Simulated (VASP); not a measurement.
The system is SbAs.

```
Sb As
1.0
     2.03271    1.17359    3.71659
    -2.03271    1.17359    3.71659
     0.00000   -2.34718    3.71659
Sb As
1 1
Direct
  0.22910 0.22910 0.22910
  0.77090 0.77090 0.77090
```

The cell is a database's computed one.

| Item | Value |
| --- | --- |
| Program | VASP 6.6.1 |
| Task | relaxation of cell and atoms |
| Functional | LDA |
| Potentials or basis | VASP PAW LDA potentials, release 64 (Sb, As) |
| Cutoff | 600 eV |
| k mesh | 12 × 12 × 10 |
| Occupations | gaussian, width 0.03 eV |
| Spin | no spin polarisation |

At the start: pressure -2.7 GPa; volume 26.60 Å³/atom.

Problem. How do energy, volume and symmetry change on relaxing?

Solution. Over 9 steps the energy falls by 24.9 meV/atom and the volume is 24.52 Å³/atom (-7.8 %); space group R3m (No. 160, to 0.05 Å).

Step by step:
```
step  energy change (eV)  largest force (eV/Å)  pressure (GPa)  volume (Å³)
   1              0.0000                0.0703           -2.72        53.20
   2             -0.0187                0.4764            1.48        49.79
   3             -0.0222                0.3561            0.18        50.73
   4             -0.0346                0.2368            0.19        50.13
   5             -0.0468                0.0225            0.63        48.65
   6             -0.0480                0.1031           -0.79        49.47
   7             -0.0486                0.0744           -0.27        49.16
   8             -0.0498                0.0025           -0.05        49.05
   9             -0.0499                0.0031           -0.03        49.04
```

Final structure:
```yaml
crystal:
  lattice:
    - [2.01945, 1.16593, 3.47135]
    - [-2.01945, 1.16593, 3.47135]
    - [0.00000, -2.33186, 3.47135]
  atoms:
    - { symbol: Sb, position: [0.23450, 0.23450, 0.23450] }
    - { symbol: As, position: [0.76550, 0.76550, 0.76550] }
```

Run time: the LDA cell relaxation behind this (2 atoms in its input) needed 5.1 min on one MPI rank of Intel Xeon 6975P-C (Granite Rapids). Launch command: `mpirun -np 1 vasp_std > vasp.out`. The host was shared with other jobs.
